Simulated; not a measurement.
**An elastic constant from a strain scan in LiBi**

The calculation used DFT r2SCAN, scalar-relativistic, plane waves, PAW. The runs took a 500 eV cutoff, a Γ-centred 14×14×12 mesh and Gaussian smearing (0.15 eV). Spin–orbit coupling is left out, which can shift energies with elements as heavy as these. No spin polarisation. Energies are free energies at this smearing, counted from the undisturbed cell; pressure is positive in compression.

Zero of the scan (as given, not relaxed at this level; it stands at 0.2 GPa, and it needn't be the usual structure):

```xyz
2
Lattice="3.3206 0.0000 0.0000 0.0000 3.3206 0.0000 0.0000 0.0000 4.3198" Properties=species:S:1:pos:R:3 pbc="T T T"
Li    1.6603    1.6603    2.1599
Bi    0.0000    0.0000    0.0000
```

The cell is strained by ε times the Voigt pattern (0, 0, 1, 0, 0, 0) (xx, yy, zz, yz, xz, xy; engineering shear) with fractional coordinates fixed. The cell holds 2 atoms in V0 = 47.63 Å³. The stress column is τ = (1/V0) dE/dε, got from the stress tensor σ (compression positive) at each point as −det(1 + εP) σ : P(1 + εP)⁻¹, with P the pattern as a tensor.

```csv
ε,ΔE (meV/atom),τ (GPa)
-0.0300,3.041,-1.482
0.0000,0.000,0.094
0.0150,1.049,0.846
0.0450,8.047,2.259
0.0600,?,?
```

Question: Which combination of elastic constants does this scan measure, and how large is it?

Answer: For small ε, τ = τ0 + Kε with K = pᵀCp, which for this pattern is C33 in the Cartesian frame shown. The parabola through τ at ε = -0.0300, 0 and 0.0150 has slope K = 51 GPa at zero. The energies per cell, E = NΔE, of the same two points give K = 2[E(ε₊)/ε₊ − E(ε₋)/ε₋]/[(ε₊ − ε₋)V0] = 51 GPa, in agreement.

Question: Predict the withheld row at ε = 0.0600 from the harmonic law, and compare.

Answer: ΔE = V0(τ0 ε + Kε²/2)/N = 14.466 meV/atom and τ = 3.15 GPa. The calculation gives 13.793 meV/atom and 2.89 GPa, a miss of 4.7 % of the harmonic energy, so the harmonic law still holds here.

In a metal these slopes depend on the k mesh and the smearing.

Run times: 6 of the runs behind this (r2SCAN single point; inputs of 2 atoms) needed 20 to 23 s of wall time each (median 21 s), on one thread (processor not recorded). The program was a development build.
